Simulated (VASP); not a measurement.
# InP: convergence, energy and pressure at two fixed cells

InP, R3m (no. 160), 2 atoms in the cell. LDA (Wigner); PAW potentials In_d, P (LDA set). VASP 6.6.1.

Wanted: energy difference within 1 meV/atom; pressure within 0.1 GPa; forces within 0.005 eV/Å; gap on the mesh within 0.01 eV.

Second cell: the displaced cell, volume scaled by 1.03.

The series start from ENCUT (eV): 520; k mesh: 6 x 6 x 6; PREC and ADDGRID: Accurate; LASPH: yes; EDIFF (eV): 1e-7; ALGO and mixing: Normal; LREAL: no; GGA_COMPAT: no. Each series keeps the choices made before it, and each single choice may use up half of a tolerance. Times cover all steps of a run.

## ENCUT (eV)

| ENCUT (eV) | Energy difference (meV/atom) | Pressure (GPa) | Forces, largest deviation (eV/Å) | Gap on the mesh (eV) | Time (s) |
|---|---|---|---|---|---|
| 300 | 0.6 | 0.46 | 0.0001 | 0.422 | 7.1 |
| 350 | 0.7 | 0.55 | 0.0002 | 0.424 | 11 |
| 400 | 0.7 | 0.78 | 0.0002 | 0.425 | 12 |
| 450 | 0.7 | 0.82 | 0.0001 | 0.425 | 15 |
| 520 | 0.7 | 0.78 | 0.0001 | 0.425 | 14 |
| 600 | 0.7 | 0.81 | 0.0000 | 0.425 | 21 |
| 700 | 0.7 | 0.82 | 0.0000 | 0.425 | 24 |
| 800 (reference) | 0.7 | 0.82 | 0.0000 | 0.425 | 33 |

## k mesh

| k mesh | Energy difference (meV/atom) | Pressure (GPa) | Forces, largest deviation (eV/Å) | Gap on the mesh (eV) | Time (s) |
|---|---|---|---|---|---|
| 4 x 4 x 4 | -0.1 | 0.97 | 0.0032 | 0.406 | 6.9 |
| 6 x 6 x 6 | 0.7 | 0.78 | 0.0006 | 0.425 | 12 |
| 8 x 8 x 8 | 0.7 | 0.78 | 0.0001 | 0.428 | 21 |
| 10 x 10 x 10 (reference) | 0.6 | 0.79 | 0.0000 | 0.429 | 34 |

## PREC and ADDGRID

| PREC and ADDGRID | Energy difference (meV/atom) | Pressure (GPa) | Forces, largest deviation (eV/Å) | Gap on the mesh (eV) | Time (s) |
|---|---|---|---|---|---|
| Low | 0.3 | 0.86 | 0.0011 | 0.425 | 6.4 |
| Normal | 0.7 | 0.79 | 0.0000 | 0.425 | 7.0 |
| Accurate | 0.7 | 0.78 | 0.0000 | 0.425 | 12 |
| Accurate, ADDGRID (reference) | 0.7 | 0.78 | 0.0000 | 0.425 | 18 |

## LASPH

| LASPH | Energy difference (meV/atom) | Pressure (GPa) | Forces, largest deviation (eV/Å) | Gap on the mesh (eV) | Time (s) |
|---|---|---|---|---|---|
| no | 0.7 | 0.79 | 0.0000 | 0.425 | 5.6 |
| yes (reference) | 0.7 | 0.79 | 0.0000 | 0.425 | 7.0 |

## EDIFF (eV)

| EDIFF (eV) | Energy difference (meV/atom) | Pressure (GPa) | Forces, largest deviation (eV/Å) | Gap on the mesh (eV) | Time (s) |
|---|---|---|---|---|---|
| 0.0001 | 0.7 | 1.07 | 0.0001 | 0.424 | 5.1 |
| 1e-5 | 0.7 | 0.87 | 0.0001 | 0.425 | 4.4 |
| 1e-6 | 0.7 | 0.78 | 0.0000 | 0.425 | 5.5 |
| 1e-7 | 0.7 | 0.79 | 0.0000 | 0.425 | 5.6 |
| 1e-8 (reference) | 0.7 | 0.79 | 0.0000 | 0.425 | 7.4 |

## ALGO and mixing

| ALGO and mixing | Energy difference (meV/atom) | Pressure (GPa) | Forces, largest deviation (eV/Å) | Gap on the mesh (eV) | Time (s) |
|---|---|---|---|---|---|
| Normal | 0.7 | 0.78 | 0.0000 | 0.425 | 5.5 |
| Fast | 0.7 | 0.89 | 0.0001 | 0.424 | 10 |
| All | 0.7 | 0.80 | 0.0000 | 0.425 | 7.4 |
| Damped, TIME 0.4 | 0.7 | 0.79 | 0.0000 | 0.425 | 8.1 |

## LREAL

| LREAL | Energy difference (meV/atom) | Pressure (GPa) | Forces, largest deviation (eV/Å) | Gap on the mesh (eV) | Time (s) |
|---|---|---|---|---|---|
| no | 0.7 | 0.78 | 0.0000 | 0.425 | 5.5 |
| Auto | 0.7 | 0.62 | 0.0001 | 0.425 | 6.8 |

## GGA_COMPAT

| GGA_COMPAT | Energy difference (meV/atom) | Pressure (GPa) | Forces, largest deviation (eV/Å) | Gap on the mesh (eV) | Time (s) |
|---|---|---|---|---|---|
| no | 0.7 | 0.78 | 0.0000 | 0.425 | 5.5 |
| yes | 0.7 | 0.78 | 0.0000 | 0.425 | 6.2 |

## Question

The rows run from the loosest to the tightest (no order: ALGO and mixing, LREAL, GGA_COMPAT). For each series: choose the loosest value from which every tighter one stays within half of the tolerance; where there is no order, keep the first row unless others stay within half of the tolerance and take at least 30 % less time, and then take the fastest.

## Answer

- ENCUT (eV): 400
- k mesh: 6 x 6 x 6
- PREC and ADDGRID: Normal
- LASPH: no
- EDIFF (eV): 1e-6
- ALGO and mixing: Normal
- LREAL: no
- GGA_COMPAT: no

- ALGO and mixing: all of these runs have EDIFF = 1e-6, as chosen above, so part of the differences may be unfinished self-consistency or another electronic state.

## All choices together

| Input | Energy difference (meV/atom) | Pressure (GPa) | Forces, largest deviation (eV/Å) | Gap on the mesh (eV) | Time (s) |
|---|---|---|---|---|---|
| program defaults, coarse mesh (naive) | -0.1 | 1.08 | 0.0034 | 0.399 | 2.1 |
| chosen settings | 0.7 | 0.78 | 0.0008 | 0.425 | 5.5 |
| reference settings throughout | 0.6 | 0.84 | 0.0000 | 0.429 | 144 |

The tolerance is met.

Values of the reference run: Forces: 0.2505, 0.2505, 0.2505, -0.2505, -0.2505, -0.2505 eV/Å.

## The input

INCAR:
```
SYSTEM = InP
ALGO = Normal
EDIFF = 1E-6
ENCUT = 400
GGA = WI
GGA_COMPAT = .False.
ISIF = 2
ISMEAR = 0
KPAR = 2
LASPH = .False.
LCHARG = .False.
LREAL = .False.
LWAVE = .False.
NBANDS = 16
NELM = 150
PREC = Normal
SIGMA = 0.02
```

KPOINTS:
```
Automatic mesh
0
Gamma
  6 6 6
  0 0 0
```

POSCAR.step1:
```
InP
1.0
    0.0000000000      2.9595167386      2.9595167386
    2.9595167386      0.0000000000      2.9595167386
    2.9595167386      2.9595167386      0.0000000000
In P
1 1
Direct
    0.0000000000      0.0000000000      0.0000000000
    0.7549253600      0.7549253600      0.7549253600
```

POSCAR.step2:
```
InP
1.0
    0.0000000000      2.9305000000      2.9305000000
    2.9305000000      0.0000000000      2.9305000000
    2.9305000000      2.9305000000      0.0000000000
In P
1 1
Direct
    0.0000000000      0.0000000000      0.0000000000
    0.7549253600      0.7549253600      0.7549253600
```

Commands (each step's output is kept before the next begins):
```
cat potpaw_LDA.64/In_d/POTCAR potpaw_LDA.64/P/POTCAR > POTCAR
cp POSCAR.step1 POSCAR
mpirun -np 2 vasp_std > vasp.out
rm WAVECAR CHG
cp POSCAR.step2 POSCAR
mpirun -np 2 vasp_std > vasp.out
```

Limits: Spin-orbit coupling is left out, and with elements this heavy it changes the gap; one atom is displaced by 0.05 Å on purpose; pressure, forces and gap belong to that cell (POSCAR.step2), and the energy difference is that of POSCAR.step1 less this one; the gap is that of the mesh's own k points, so odd and even meshes can disagree.

The chosen input took VASP 6.6.1 5.5 s on 2 cores (Intel Xeon 6975P-C (Granite Rapids)), a shared host.

## An input that fails: cutoff far too low

It runs to its end, but against the unchanged starting input it is off by 42.7 meV/atom in the energy difference, 148.19 GPa in the pressure, 0.0200 eV/Å in the forces, 0.141 eV in the gap on the mesh.

Changes against the starting input:
```
(all steps)
- ENCUT = 520
+ ENCUT = 150
```
